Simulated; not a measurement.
**CrAgS2 (R3m): equation of state**

An exercise on one series of results from a longer session: the logs are not shown, and one member is left open.

The COD entry's cell or inner coordinates are ideal or old and differ from later refinements, so a difference from it is no clean test against experiment.

Computed with an electronic-structure code (DFT PBE+U (U_eff = 3.7 eV on Cr 3d), scalar-relativistic, plane waves, PAW, unless a step's input says otherwise).

These runs use a low cutoff (300 eV) and a coarse mesh on purpose, to show what cheap settings give: their numbers aren't properties of the material.

### The structure to begin with

Symmetry: R3m, No. 160, trigonal system. The conventional cell has a = 3.612 Å, b = 3.612 Å, c = 20.299 Å, α = 90.00°, β = 90.00°, γ = 120.00°. Around Cr (site symmetry 3m) lie 6 S at 2.43 to 2.49 Å. Around Ag (site symmetry 3m) lie 4 S at 2.42 to 2.71 Å. S (site symmetry 3m) has 1 Ag at 2.42 Å and 3 Cr at 2.43 Å as nearest neighbours. Around S (site symmetry 3m) lie 3 Cr at 2.49 Å and 3 Ag at 2.71 Å.

Coordinates:

```
CELL_PARAMETERS angstrom
1.80622 -1.04282 13.53262
0.00000 2.08565 13.53262
-1.80622 -1.04282 13.53262
ATOMIC_POSITIONS crystal
Cr 0.00038 0.00038 0.00038
Ag 0.07664 0.07664 0.07664
S 0.13637 0.13637 0.13637
S 0.36730 0.36730 0.36730
Cr 0.50038 0.50038 0.50038
Ag 0.57664 0.57664 0.57664
S 0.63637 0.63637 0.63637
S 0.86730 0.86730 0.86730
```

An earlier run at PBE+U (U_eff = 3.7 eV on Cr 3d) left this cell at 19.117 Å³/atom and 0.02 GPa (4×4×4 mesh). The large moments point both ways and cancel.

Volume factors to run: 0.980, 1.020, 0.960, 1.040.

Set-up of the first run:

Contents of input.yaml:

```yaml
crystal:
  lattice:
    - [1.7941002057, -1.0358242367, 13.441798141]
    - [0.0, 2.0716484734, 13.441798141]
    - [-1.7941002057, -1.0358242367, 13.441798141]
  atoms:
    - { symbol: Cr, position: [0.0003844725, 0.0003844725, 0.0003844725], spin: 3.34 }
    - { symbol: Ag, position: [0.0766447015, 0.0766447015, 0.0766447015] }
    - { symbol: S, position: [0.1363661122, 0.1363661122, 0.1363661122] }
    - { symbol: S, position: [0.3673047144, 0.3673047144, 0.3673047144] }
    - { symbol: Cr, position: [0.5003844733, 0.5003844733, 0.5003844733], spin: -3.34 }
    - { symbol: Ag, position: [0.5766446999, 0.5766446999, 0.5766446999] }
    - { symbol: S, position: [0.6363661112, 0.6363661112, 0.6363661112] }
    - { symbol: S, position: [0.8673047151, 0.8673047151, 0.8673047151] }
basis:
  ecutwfc: 300
  ecutrho_ratio: 4
kpoints:
  mp_grid: { grid: [4, 4, 4] }
hamiltonian:
  xc: pbe
  hubbard:
    sites:
      - { species: Cr, l: d, u_eff: 3.7, starting_ns: start.occupation_matrices }
    ns_hold: { iters: 6 }
scf:
  occupations: { method: gaussian, width: 0.05 }
  lower_state_search: "off"
output:
  forces: true
  stress: true
  eigenvalues: true
  populations: true
magnetization:
  spin_polarized: true
relax:
  f_tol: 0.01
  max_steps: 40
  cell: { stress_tol: 0.1, fix: [volume] }
```

The open shells start from the occupation matrices of the run at the neighbouring geometry (file start.occupation_matrices).

Command:

```sh
$ dft run input.yaml --threads 2 --pin off --max-ram 5120MiB --backend cpu --events-out ev --progress --plain --runs-dir out
```

Among the steps run: Volume × 0.980; At 1.020 of the relaxed volume; Scaling the volume by 0.960; Scaling the volume by 1.040.

One of the session's tables, all rows but one given; the rest of the session is left out.

It belongs to the step «Energy and pressure against volume». 

| volume (Å³/atom) | energy (meV/atom) | pressure (GPa) | gap (eV) | moment of atom 1 (μB) |
| --- | --- | --- | --- | --- |
| 18.353 | 9.94 | 3.25 | 0.87 | 2.98 |
| 18.735 | 3.86 | 1.57 | 0.85 | 3.01 |
| 19.117 | 0.00 | 0.02 | 0.83 | 3.04 |
| 19.500 | ? | ? | ? | ? |
| 19.882 | 7.48 | -2.60 | 0.78 | 3.10 |

**Question.** Estimate the row for volume (Å³/atom) = 19.500.

Worked estimate for «energy (meV/atom)». A straight line through the neighbours (19.117, 0.00) and (19.882, 7.48) gives 0.00 + (7.48 − 0.00) × (19.500 − 19.117) / (19.882 − 19.117) = 3.74; a parabola fitted to 3 rows on both sides gives 1.21.

As computed: energy (meV/atom): 1.35; pressure (GPa): -1.38; gap (eV): 0.81; moment of atom 1 (μB): 3.07. In «energy (meV/atom)» the line misses by +2.39 and the parabola by -0.14.

Caveats from the session: Warnings in the runs' records: cutoff below recommended, anti translation declined, stability check not made.

Cost: 5 of the runs behind this (inputs of 8 atoms) needed 53 s to 1.9 min of wall time each (median 73 s), on 2 threads of Arm Neoverse V1. The hosts were shared, so the times are rough. The program was a development build.
